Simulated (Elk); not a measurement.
## Band table of ZrIr, speed of light × 0.75

```
Zr Ir
1.0
     3.31800    0.00000    0.00000
     0.00000    3.31800    0.00000
     0.00000    0.00000    3.31800
Zr Ir
1 1
Direct
  0.50000 0.50000 0.50000
  0.00000 0.00000 0.00000
```

The cell is entry 1523583 of the Crystallography Open Database, unrelaxed.

All numbers are LDA results (scalar-relativistic) from Elk 11.2.3 (with local patches), with a Γ-centred 10×10×10 k mesh, Fermi–Dirac smearing of 0.054 eV, R·Kmax = 7.5, lmax = 8, sphere radii Zr 2.48, Ir 2.67 bohr, no spin polarisation. Methods: all-electron APW+lo with Dirac cores.

This run: speed of light scaled by 0.75.

The speed of light is scaled for the sake of the experiment; factors under 1 make relativity stronger than in nature.

Spin–orbit coupling is left out of the bands (the Dirac cores keep it), which matters for the heavy atoms. Elk's basis wasn't converged run by run.

Path points, in fractions of the reciprocal vectors: Γ (0.000, 0.000, 0.000), X (0.000, 0.500, 0.000), M (0.500, 0.500, 0.000), R (0.500, 0.500, 0.500). The distance column jumps between branches of the path. Levels in eV from the Fermi level; bands 15 to 27, counted from the lowest band of the run. The gap is zero.

```
# k(1/Å) point b15 b16 b17 b18 b19 b20 b21 b22 b23 b24 b25 b26 b27
0.000 Γ -9.91 -5.04 -5.04 -1.97 -1.97 -1.97 1.61 1.61 4.60 4.60 4.60 6.83 6.83
0.189 - -9.71 -4.94 -4.90 -1.99 -1.99 -1.91 1.38 1.68 3.75 3.75 4.46 5.80 7.90
0.379 - -9.13 -4.68 -4.54 -2.04 -2.04 -1.75 0.76 1.67 2.52 2.52 4.09 4.33 9.79
0.568 - -8.26 -4.26 -4.16 -2.08 -2.08 -1.52 -0.05 0.89 1.50 1.50 3.63 4.03 11.92
0.757 - -7.30 -4.07 -3.79 -2.09 -2.09 -1.32 -0.82 -0.11 0.83 0.83 3.20 4.59 12.68
0.947 X -6.79 -4.21 -3.54 -2.09 -2.09 -1.24 -1.17 -0.48 0.59 0.59 3.05 4.96 12.00
1.136 - -6.76 -4.24 -3.52 -2.25 -2.19 -1.68 -0.68 -0.53 0.86 1.19 3.27 4.98 11.33
1.326 - -6.76 -4.44 -3.30 -2.64 -2.38 -1.89 -0.58 0.23 1.34 2.30 3.75 4.98 9.75
1.515 - -6.86 -4.75 -3.04 -2.95 -2.63 -1.07 -0.57 1.21 1.59 3.46 4.28 4.89 8.09
1.704 - -7.00 -5.00 -3.34 -3.32 -1.57 -0.51 -0.16 1.14 1.99 4.41 4.66 4.70 7.05
1.894 M -7.06 -5.09 -3.44 -3.44 -0.83 -0.19 0.29 0.29 2.28 4.65 4.82 4.82 6.78
2.117 - -7.00 -4.96 -3.36 -3.22 -1.58 -1.20 0.40 1.06 1.95 4.15 4.74 4.79 7.04
2.340 - -7.13 -4.60 -3.11 -2.58 -2.50 -2.41 0.21 1.37 1.55 2.85 4.72 5.20 7.29
2.563 - -7.87 -4.33 -3.49 -2.75 -2.59 -1.81 0.23 1.05 1.66 1.87 4.63 5.90 7.24
2.786 - -8.87 -4.56 -4.33 -2.37 -2.21 -1.55 1.08 1.35 1.64 2.06 4.59 6.47 7.09
3.010 - -9.63 -4.90 -4.85 -2.08 -2.01 -1.82 1.42 1.62 3.29 3.43 4.59 6.75 6.95
3.233 Γ -9.91 -5.04 -5.04 -1.97 -1.97 -1.97 1.61 1.61 4.60 4.60 4.60 6.83 6.83
3.467 - -9.61 -4.86 -4.86 -2.06 -2.06 -1.78 1.52 1.52 2.87 4.08 4.08 7.13 7.39
3.701 - -8.77 -4.37 -4.37 -2.37 -2.37 -1.74 1.20 1.41 1.41 3.19 3.19 6.91 8.38
3.936 - -7.61 -3.71 -3.71 -2.84 -2.79 -2.79 1.47 1.47 1.84 2.47 2.47 6.32 9.15
4.170 - -6.38 -3.75 -3.19 -3.19 -3.02 -3.02 1.14 1.14 2.64 2.64 3.48 5.41 9.51
4.404 - -5.26 -3.78 -3.31 -3.31 -2.66 -2.66 0.53 0.53 2.82 3.50 3.50 6.20 9.63
4.638 - -4.04 -3.28 -3.27 -3.27 -2.53 -2.53 0.06 0.06 0.39 4.42 4.42 8.06 9.71
4.873 R -3.19 -3.19 -3.19 -2.54 -2.54 -2.54 -1.47 -0.11 -0.11 4.83 4.83 9.35 9.75
5.096 - -3.98 -3.52 -3.20 -3.07 -2.72 -2.23 -0.31 0.10 0.47 4.29 4.61 8.43 8.76
5.319 - -5.26 -3.92 -3.19 -3.05 -3.01 -1.90 -0.32 0.52 3.04 3.17 4.23 7.12 7.39
5.542 - -6.10 -4.16 -3.33 -3.11 -2.84 -1.84 -0.40 0.79 1.86 3.98 5.25 5.95 6.26
5.765 - -6.55 -4.23 -3.49 -2.88 -2.45 -1.96 -0.47 0.57 0.80 3.34 3.79 5.33 8.82
5.989 - -6.74 -4.22 -3.53 -2.47 -2.06 -1.78 -0.55 -0.50 0.67 1.58 3.33 5.00 11.08
6.212 X -6.79 -4.21 -3.54 -2.09 -2.09 -1.24 -1.17 -0.48 0.59 0.59 3.05 4.96 12.00
7.551 R -3.19 -3.19 -3.19 -2.54 -2.54 -2.54 -1.47 -0.11 -0.11 4.83 4.83 9.35 9.75
7.787 - -4.14 -3.48 -3.36 -3.36 -2.10 -2.10 -0.55 -0.13 0.84 4.13 4.79 8.66 8.66
8.024 - -5.72 -4.16 -3.46 -3.46 -1.22 -1.22 -0.63 -0.15 3.12 3.34 4.73 6.99 6.99
8.261 - -6.72 -4.82 -3.46 -3.46 -0.77 -0.23 -0.23 -0.18 2.49 4.67 5.50 5.50 5.67
8.498 M -7.06 -5.09 -3.44 -3.44 -0.83 -0.19 0.29 0.29 2.28 4.65 4.82 4.82 6.78
```

Cost: the Elk run behind this (2 atoms in its input) took 35 s of wall time on one thread of Arm Neoverse V1. Command: `OMP_NUM_THREADS=1 elk`. The host was shared with other jobs, which can slow a run.
